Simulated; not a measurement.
LuNiC2: all-electron results

```
Lu Ni C
1.0
     3.44770    0.00000    0.00000
     0.00000    2.22836    2.95700
     0.00000   -2.22836    2.95700
Lu Ni C
1 1 2
Direct
  0.00000 0.99823 0.99823
  0.50000 0.38891 0.38891
  0.50000 0.85307 0.54479
  0.50000 0.54479 0.85307
```

Atom numbers follow the list: Lu1, Ni2, C3, C4.

The cell is the one relaxed in the Materials Project (mp-1001603), not relaxed further here; entries there can be hypothetical.

Spin polarisation is left out, and whether a magnetic state lies lower isn't shown here.

Spin–orbit coupling is left out, though it moves levels of the heavy atoms by tenths of an eV or more.

Level of theory: DFT, PBE, all-electron LAPW, scalar-relativistic.

Settings: a Γ-centred 10×9×9 k mesh, Fermi–Dirac smearing of 0.05 eV, basis error target 1 meV/atom, no spin polarisation.

- Löwdin charges (with 0.19 e of the cell spilling out of the atomic basis, so their sizes and signs hang on that basis): Lu1 0.42, Ni2 0.84, C3 -0.53 e
- Pressure at this cell: 42.3 kbar
- Largest force: 0.00120 Ha/bohr on Ni2
- Volume per atom: 11.36 Å³

**Question.** Give the computed value. Stress xx, yy, zz (compression positive).

**Answer.** 3.00, 5.04, 4.63 GPa.

**Question.** Predict this quantity. Band gap.

**Answer.** none: with an odd electron count and no spin polarisation the bands can't all be full, a metal in this set-up (spin order or a larger cell could open a gap).

**Question.** Give the computed value. Density of states at the Fermi level (0.2 eV bin).

**Answer.** 0.99 states/eV per cell.

Time and hardware: the run behind this (4 atoms in its input) took 6.2 min of wall time on one thread (processor not recorded). The command was `dft run input.yaml --threads 1 --pin off --max-ram 3072MiB --backend cpu --events-out ev --progress --plain --runs-dir out`. The program was a development build.
